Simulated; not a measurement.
# InP: stiffness from strained cells

How stiff is the crystal, and how unevenly? Runs: cell and atoms relaxed (PAW); reference run (PAW and LAPW).

The COD entry's cell or inner coordinates are ideal or old and differ from later refinements, so a difference from it is no clean test against experiment.

Method: DFT LDA, frozen-core PAW and all-electron LAPW, scalar-relativistic unless said.

**Experimental background.**

From a printed reference work, data compilation, for a bulk crystal of InP: bulk modulus 71 GPa.

The results are compared with them further down.

**1. The starting structure**

It takes space group F-43m (No. 216, cubic). The conventional cell has a = 5.861 Å, b = 5.861 Å, c = 5.861 Å, α = 90.00°, β = 90.00°, γ = 90.00°. Around In (site symmetry -43m) lie 4 P at 2.54 Å. P (site symmetry -43m) has 4 In at 2.54 Å as nearest neighbours.

Structure file:

```cif
data_structure
_symmetry_space_group_name_H-M 'P 1'
_symmetry_Int_Tables_number 1
_cell_length_a 4.1444
_cell_length_b 4.1444
_cell_length_c 4.1444
_cell_angle_alpha 60.000
_cell_angle_beta 60.000
_cell_angle_gamma 60.000
_cell_volume 50.33
loop_
_atom_site_label
_atom_site_type_symbol
_atom_site_fract_x
_atom_site_fract_y
_atom_site_fract_z
_atom_site_occupancy
In1 In 0.00000 0.00000 0.00000 1
P1 P 0.75000 0.75000 0.75000 1
```

Cartesian axes are those of the input's lattice vectors. The structure goes back to a database entry.

**2. Cell and atoms relaxed, PAW**

input.yaml

```yaml
crystal:
  lattice:
    - [0.0, 2.9305, 2.9305]
    - [2.9305, 0.0, 2.9305]
    - [2.9305, 2.9305, 0.0]
  atoms:
    - { symbol: In, position: [0.0, 0.0, 0.0] }
    - { symbol: P, position: [0.75, 0.75, 0.75] }
kpoints:
  mp_grid: { grid: [14, 14, 14] }
scf:
  occupations: { method: fermi_dirac, width: 0.1 }
hamiltonian:
  xc: lda
  pseudopotentials: { kind: paw }
relax:
  f_tol: 0.002
  max_steps: 80
  cell: {}
output:
  forces: true
  stress: true
```

The run is started by

```bash
$ dft run input.yaml --threads 1 --pin off --max-ram 2560MiB --backend cpu --events-out ev --progress --plain --runs-dir out
```

Log:

```text
Engine: dft
Pseudopotentials: kind: paw
Pseudopotential: In, paw, valence charge 13, recommended cutoff 420 eV (normal), In.paw
Pseudopotential: P, paw, valence charge 5, recommended cutoff 420 eV (normal), P.paw
Functional definition: SPW92
  exchange = slater_x
  correlation = pw_c
Crystal: 2 atoms, lattice volume = 50.333 Å³
Basis set: ecut = 420 eV, 941 PW (Γ)
Bands: 13, of which v1, the nominal top of the filled ones, is band 9 counted from 1 (8 counted from 0)
Symmetry: 24 space group operations
Space group: F-43m (ITA 216), of the structure as read, at distance tolerance 3.7e-5 Å
k-points: 104 of 2744 (time reversal used)
Non-local potential: In, projectors of the file, l = 0: 2, l = 1: 2, l = 2: 2, l = 3: 2
Non-local potential: P, projectors of the file, l = 0: 2, l = 1: 2, l = 2: 2
PAW form: soft (Blöchl's): semilocal exchange-correlation on the pseudo side does not see the compensation charge
PAW frozen core: In, regenerated for the run's functional, and the local potential with it (the file was generated under x = pbe(κ = 0.804, μ = 0.2195149727645171), c = pbe(β = 0.06672455060314922))
PAW frozen core: P, regenerated for the run's functional, and the local potential with it (the file was generated under x = pbe(κ = 0.804, μ = 0.2195149727645171), c = pbe(β = 0.06672455060314922))
PAW one-centre angular grid: In, 590 points (default); XC on 64 Gauss nodes
PAW one-centre angular grid: P, 110 points (default); XC on 64 Gauss nodes
Initial density: superposition of atomic densities (neutral atoms: chi_scale 0, normalization atom), corrected by the library's trained network
Initial wavefunctions: pseudopotential atomic-orbital guess
Functional: x = slater, c = lda
SCF iter   1: F=—  HF=-6183.563349 eV  |F-HF|=—  |Δ(HF+E_count)|=         —  Δρ=8.18e-3  dr2=3.67e-2  ethr=1.77e-3  ⟨swp⟩=6.1  Hψ=8721  notcnv=0
preconditioner: auto → none  [insulator: Δε(μ)=0.419 eV  Ē_g=14.578 eV  σ=0.100 eV  W_gap=0.53  n_scr=14 (ndim 8)  ℏωp=22.2 eV  f_vac=0.021  D(μ)=0.01/eV (n_scr^D=0)  ε∞_Penn≈3.3]
SCF iter   2: F=—  HF=-6183.550719 eV  |F-HF|=—  |Δ(HF+E_count)|=   1.26e-2  Δρ=2.86e-3  dr2=2.38e-3  ethr=2.04e-4  ⟨swp⟩=2.1  Hψ=2519  notcnv=0
SCF iter   3: F=—  HF=-6183.550104 eV  |F-HF|=—  |Δ(HF+E_count)|=   6.16e-4  Δρ=8.90e-4  dr2=4.10e-4  ethr=1.32e-5  ⟨swp⟩=2.0  Hψ=2289  notcnv=0
SCF iter   4: F=—  HF=-6183.550003 eV  |F-HF|=—  |Δ(HF+E_count)|=   1.01e-4  Δρ=2.89e-4  dr2=2.52e-5  ethr=2.28e-6  ⟨swp⟩=2.6  Hψ=2030  notcnv=0
SCF iter   5: F=—  HF=-6183.549998 eV  |F-HF|=—  |Δ(HF+E_count)|=   5.54e-6  Δρ=2.06e-5  dr2=2.45e-7  ethr=1.40e-7  ⟨swp⟩=2.3  Hψ=1859  notcnv=0
SCF iter   6: F=-6183.549997 eV  HF=-6183.549997 eV  |F-HF|=1.23e-8  |Δ(HF+E_count)|=   3.33e-8  Δρ=5.94e-6  dr2=1.70e-8  ethr=5.56e-10  ⟨swp⟩=5.2  Hψ=4913  notcnv=0
SCF 1 converged in 6 iterations: F = -6183.549997 eV  dr2 = 1.70e-8
relax step   1: F+E_penalty+E_count = -6183.54999746 eV  Δ(F+E_penalty+E_count) = +0.000e0 eV  max|allowed force component| = 2.591e-16 eV/Å  Δτ_max = 0.0000 Å  P = -1.187 GPa  Ω = 50.333 Å³  (6 SCF iters, dr2 threshold 1.00e-7 eV, accepted)
Crystal: 2 atoms, lattice volume = 49.336 Å³
Initial density: handed on by an earlier stage of this run
Initial wavefunctions: those handed on with the density
iter 1 solved again at ethr=4.86e-6 eV; its pass at ethr=3.10e-3 eV (dr2=8.75e-4 eV) is discarded
SCF iter   1: F=—  HF=-6183.553716 eV  |F-HF|=—  |Δ(HF+E_count)|=         —  Δρ=1.01e-3  dr2=9.49e-4  ethr=4.86e-6  ⟨swp⟩=2.7  Hψ=9681  notcnv=0
preconditioner: auto → none  [insulator: Δε(μ)=0.601 eV  Ē_g=14.684 eV  σ=0.100 eV  W_gap=0.78  n_scr=14 (ndim 8)  ℏωp=22.4 eV  f_vac=0.005  D(μ)=0.00/eV (n_scr^D=0)  ε∞_Penn≈3.3]
SCF iter   2: F=—  HF=-6183.553425 eV  |F-HF|=—  |Δ(HF+E_count)|=   2.91e-4  Δρ=3.51e-4  dr2=6.53e-5  ethr=4.86e-6  ⟨swp⟩=2.0  Hψ=1770  notcnv=0
SCF iter   3: F=—  HF=-6183.553409 eV  |F-HF|=—  |Δ(HF+E_count)|=   1.55e-5  Δρ=1.48e-4  dr2=9.16e-6  ethr=3.63e-7  ⟨swp⟩=2.2  Hψ=1756  notcnv=0
SCF iter   4: F=—  HF=-6183.553409 eV  |F-HF|=—  |Δ(HF+E_count)|=   1.70e-7  Δρ=3.51e-5  dr2=5.26e-7  ethr=5.09e-8  ⟨swp⟩=1.5  Hψ=1516  notcnv=0
SCF iter   5: F=-6183.553409 eV  HF=-6183.553409 eV  |F-HF|=1.99e-9  |Δ(HF+E_count)|=   5.27e-8  Δρ=3.85e-6  dr2=4.81e-9  ethr=1.11e-9  ⟨swp⟩=5.0  Hψ=4819  notcnv=0
SCF 2 converged in 5 iterations: F = -6183.553409 eV  dr2 = 4.81e-9
relax step   2: F+E_penalty+E_count = -6183.55340908 eV  Δ(F+E_penalty+E_count) = -3.412e-3 eV  max|allowed force component| = 7.633e-17 eV/Å  Δτ_max = 0.0000 Å  P = +0.189 GPa  Ω = 49.336 Å³  energy of the carried Pulay correction = +2.269e-4 eV  (5 SCF iters, dr2 threshold 2.00e-7 eV, accepted)
Crystal: 2 atoms, lattice volume = 49.471 Å³
iter 1 solved again at ethr=9.55e-8 eV; its pass at ethr=3.10e-3 eV (dr2=1.72e-5 eV) is discarded
SCF iter   1: F=—  HF=-6183.553461 eV  |F-HF|=—  |Δ(HF+E_count)|=         —  Δρ=1.38e-4  dr2=1.80e-5  ethr=9.55e-8  ⟨swp⟩=3.0  Hψ=9432  notcnv=0
preconditioner: auto → none  [insulator: Δε(μ)=0.575 eV  Ē_g=14.679 eV  σ=0.100 eV  W_gap=0.75  n_scr=14 (ndim 8)  ℏωp=22.4 eV  f_vac=0.007  D(μ)=0.00/eV (n_scr^D=0)  ε∞_Penn≈3.3]
SCF iter   2: F=—  HF=-6183.553455 eV  |F-HF|=—  |Δ(HF+E_count)|=   5.58e-6  Δρ=4.88e-5  dr2=1.31e-6  ethr=9.55e-8  ⟨swp⟩=2.0  Hψ=1749  notcnv=0
SCF iter   3: F=—  HF=-6183.553455 eV  |F-HF|=—  |Δ(HF+E_count)|=   3.22e-7  Δρ=1.98e-5  dr2=1.76e-7  ethr=7.29e-9  ⟨swp⟩=3.0  Hψ=2498  notcnv=0
SCF iter   4: F=-6183.553455 eV  HF=-6183.553455 eV  |F-HF|=4.76e-9  |Δ(HF+E_count)|=   1.16e-8  Δρ=6.39e-6  dr2=1.61e-8  ethr=4.96e-10  ⟨swp⟩=4.9  Hψ=4324  notcnv=0
SCF 3 converged in 4 iterations: F = -6183.553455 eV  dr2 = 1.61e-8
relax step   3: F+E_penalty+E_count = -6183.55345479 eV  Δ(F+E_penalty+E_count) = -4.572e-5 eV  max|allowed force component| = 7.633e-17 eV/Å  Δτ_max = 0.0000 Å  P = -0.006 GPa  Ω = 49.471 Å³  energy of the carried Pulay correction = +1.960e-4 eV  (4 SCF iters, dr2 threshold 8.93e-8 eV, accepted)
Initial wavefunctions: pseudopotential atomic-orbital guess (no wavefunctions were taken with the density)
iter 1 solved again at ethr=1.22e-6 eV; its pass at ethr=3.10e-3 eV (dr2=2.19e-4 eV) is discarded
SCF iter   1: F=—  HF=-6183.553266 eV  |F-HF|=—  |Δ(HF+E_count)|=         —  Δρ=1.88e-5  dr2=3.54e-8  ethr=1.22e-6  ⟨swp⟩=3.1  Hψ=12290  notcnv=0
eigensolver tolerance schedule: the retry pair's looser diagonalisation over-reported the residual by 6196.74 of it (diagonalisation noise at an unbounded share of the residual, at the tolerance the schedule requests for it); recorded, not acted on — ethr = c·dr2/N_el stays at c = 1.0e-1
preconditioner: auto → none  [insulator: Δε(μ)=0.576 eV  Ē_g=14.678 eV  σ=0.100 eV  W_gap=0.75  n_scr=14 (ndim 8)  ℏωp=22.4 eV  f_vac=0.007  D(μ)=0.00/eV (n_scr^D=0)  ε∞_Penn≈3.3]
SCF iter   2: F=—  HF=-6183.553267 eV  |F-HF|=—  |Δ(HF+E_count)|=   6.88e-7  Δρ=1.01e-5  dr2=8.67e-9  ethr=1.96e-10  ⟨swp⟩=3.5  Hψ=3197  notcnv=0
SCF iter   3: F=—  HF=-6183.553267 eV  |F-HF|=—  |Δ(HF+E_count)|=   8.83e-9  Δρ=4.50e-6  dr2=7.00e-9  ethr=4.82e-11  ⟨swp⟩=2.0  Hψ=2236  notcnv=0
SCF iter   4: F=—  HF=-6183.553267 eV  |F-HF|=—  |Δ(HF+E_count)|=   3.24e-9  Δρ=1.21e-6  dr2=3.55e-10  ethr=3.89e-11  ⟨swp⟩=2.1  Hψ=1991  notcnv=0
SCF iter   5: F=—  HF=-6183.553267 eV  |F-HF|=—  |Δ(HF+E_count)|=  1.89e-10  Δρ=3.52e-7  dr2=3.25e-11  ethr=1.97e-12  ⟨swp⟩=2.0  Hψ=2209  notcnv=0
SCF iter   6: F=-6183.553267 eV  HF=-6183.553267 eV  |F-HF|=4.55e-12  |Δ(HF+E_count)|=  9.09e-12  Δρ=7.29e-8  dr2=1.70e-12  ethr=1.00e-12  ⟨swp⟩=6.3  Hψ=5901  notcnv=0
SCF 4 converged in 6 iterations: F = -6183.553267 eV  dr2 = 1.70e-12
relax step   4: F+E_penalty+E_count = -6183.55326683 eV  Δ(F+E_penalty+E_count) = +1.880e-4 eV  max|allowed force component| = 7.633e-17 eV/Å  Δτ_max = 0.0000 Å  P = -0.008 GPa  Ω = 49.471 Å³  stress off target by 8.12e-3 GPa  SCF on the basis re-selected at this cell (its energy is not comparable with the rows above)  (6 SCF iters)
basis re-selected at this cell: Δ(F+E_penalty+E_count) = +1.880e-4 eV, ΔP = -0.002 GPa vs the last step (what re-selecting the basis moved, of the pressure what is left beyond the Pulay correction that the steps carried, after the strain that the cell walked since its last selection, with what the two solves' SCF thresholds leave and, on support functions, any second-order correction that the steps lacked; it is no measure of the basis error at this ecutwfc). This SCF's stress stands 8.12e-3 GPa from its target on what of the cell is left free (relax.cell.stress_tol is 5.00e-2 GPa) and its largest allowed force component is 7.63e-17 eV/Å (relax.f_tol is 2.00e-3 eV/Å): within both
SCF converged after 6 iterations
Free energy (F): -6183.553267 eV
Harris-Foulkes:  -6183.553267 eV  (|F-HF|=4.55e-12)
Internal energy: -6183.553092 eV  (E = F + TS)
E sigma→0 (E₀):  -6183.553179 eV
Entropy (-TS):   -0.000175 eV (-0.087 meV/atom)
Fermi energy:    7.424227 eV
--- Per-component energies (eV) ---
  E_band       = -53.734648
  E_kinetic    = 314.925802
  E_local      = -1392.327966  (includes V_loc(G=0)·N_el)
  E_nonlocal   = 405.764460
  E_hartree    = 546.395913
  E_xc         = -274.596706
  E_vxc        = -161.878579  (∫ρ·V_xc dr)
  E_paw        = -4556.357564  (= ΣΔE_a)
  E_vpaw       = -313.010175  (= ΣTr[D̂ρ^β])
  E_aug_tail   = 0.000029  (compensation charges beyond the density's cutoff)
  E_ewald      = -1227.758948
  E_core_change = 0.401888  (= ΣΔE_core)
  E_smearing   = -0.000175  (= −TS)
  E_closure    = 0.000000  (closes the sum)
  Σ components = -6183.553267   (vs F -6183.553267, Δ=0.00e0)
--- Forces (eV/Å), atoms counted from 1 ---
  atom   1  In    -0.00000000     0.00000000     0.00000000
  atom   2  P     -0.00000000    -0.00000000    -0.00000000
  max |Σ_I F_I| component: 7.86e-17 eV/Å
--- Stress (GPa, compression-positive) ---
       -0.008116      -0.000000       0.000000
       -0.000000      -0.008116       0.000000
        0.000000       0.000000      -0.008116
  P = ⅓ Tr σ = -0.0081 GPa (-0.081 kbar)
--- Relaxed structure (3 steps of the walk, 3 accepted, 1 SCFs on fresh bases) ---
  F+E_penalty+E_count = -6183.55326683 eV   max|allowed force component| = 7.633e-17 eV/Å   (the final SCF, on the basis selected at the relaxed cell)
  cell:  # Å, volume = 49.4711 Å³
    - [4.0762976263164716e-34, 2.9136709924065727, 2.9136709924065727]
    - [2.9136709924065727, 1.1006003591054472e-32, 2.9136709924065727]
    - [2.9136709924065727, 2.9136709924065727, 1.0598373828422827e-32]
  atoms:
    - { symbol: In, position: [1.4184606028444919e-33, -1.9113619706282924e-33, -1.4184606028444919e-33] }
    - { symbol: P, position: [0.7499999999999999, 0.7499999999999999, 0.7499999999999999] }
```

Run time: 22 s. Hardware: 1 thread of Arm Neoverse V1, shared host; peak memory 0.37 GiB.

The steps of the relaxation:

```
step  energy from step 1 (eV/cell)  largest force component (eV/Å)  pressure (GPa)  volume (Å³)
   1                        0.0000                          0.0000           -1.19        50.33
   2                       -0.0034                          0.0000            0.19        49.34
   3                       -0.0035                          0.0000           -0.01        49.47
   4                       -0.0033                          0.0000           -0.01        49.47
```

Step 1 is the start. Step 4 repeats the geometry before on a plane-wave basis chosen anew for that cell, so the energy can jump there without any move; the table keeps such jumps.

| input's cell | before | after | change |
| --- | --- | --- | --- |
| a (Å) | 4.144 | 4.121 | -0.6 % |
| b (Å) | 4.144 | 4.121 | -0.6 % |
| c (Å) | 4.144 | 4.121 | -0.6 % |
| volume (Å³/atom) | 25.17 | 24.74 | -1.7 % |

(Part 1 of 3 ends here.)
